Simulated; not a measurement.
The system is NiS (Millerite).

```
Ni S
1.0
     4.80950    2.77677    1.04997
    -4.80950    2.77677    1.04997
     0.00000   -5.55353    1.04997
Ni S
3 3
Direct
  0.26362 0.00019 0.00019
  0.00019 0.00019 0.26362
  0.00019 0.26362 0.00019
  0.39160 0.72880 0.72880
  0.72880 0.72880 0.39160
  0.72880 0.39160 0.72880
```

- Program: an electronic-structure code
- Task: relaxation of cell and atoms
- Functional: PBEsol
- Potentials or basis: built-in PAW
- Cutoff: 420 eV (not typed: the program's choice for these potentials)
- k mesh: 9 × 9 × 9
- Occupations: fermi-dirac, width 0.05 eV
- Spin: collinear spin, ferromagnetic start
- Starting moments: [1.0, 1.0, 1.0, 0.0, 0.0, 0.0] μB

At the start: volume 14.02 Å³/atom.

Task: Where does the relaxation end?

Result: It ends after 6 steps and the volume is 13.18 Å³/atom (-6.0 %); space group R3m (No. 160, to 0.05 Å); moment 0.00 μB per cell.

The path:
```tsv
step	energy change (eV)	largest force (eV/Å)	volume (Å³)
1	0.0000	0.1763	84.13
2	-0.1029	0.0954	81.38
3	-0.1327	0.0282	78.78
4	-0.1332	0.0095	78.94
5	-0.1333	0.0005	79.08
6	-0.1322	0.0005	79.08
```

Final structure:
```
CELL_PARAMETERS angstrom
4.70503 2.71645 1.03121
-4.70503 2.71645 1.03121
0.00000 -5.43290 1.03121
ATOMIC_POSITIONS crystal
Ni 0.26777 0.00316 0.00316
Ni 0.00316 0.00316 0.26777
Ni 0.00316 0.26777 0.00316
S 0.38832 0.72540 0.72540
S 0.72540 0.72540 0.38832
S 0.72540 0.38832 0.72540
```

Caveat: the plane-wave basis is chosen anew once the cell has moved, so the energies of steps on either side of that aren't comparable; the PAW data sets come from PBE, with cores solved anew for the run's functional, which leaves a small shift of forces and pressure; the starting moments weren't kept.

Time and hardware: the PBEsol cell relaxation behind this (6 atoms in its input) took 5.9 min of wall time on 2 threads of Arm Neoverse V1, with a peak memory of 0.77 GiB. Command: `dft run input.yaml --threads 2 --pin off --max-ram 5632MiB --backend cpu --events-out ev --progress --plain --runs-dir out`. The host was shared with other jobs. The program was a development build.
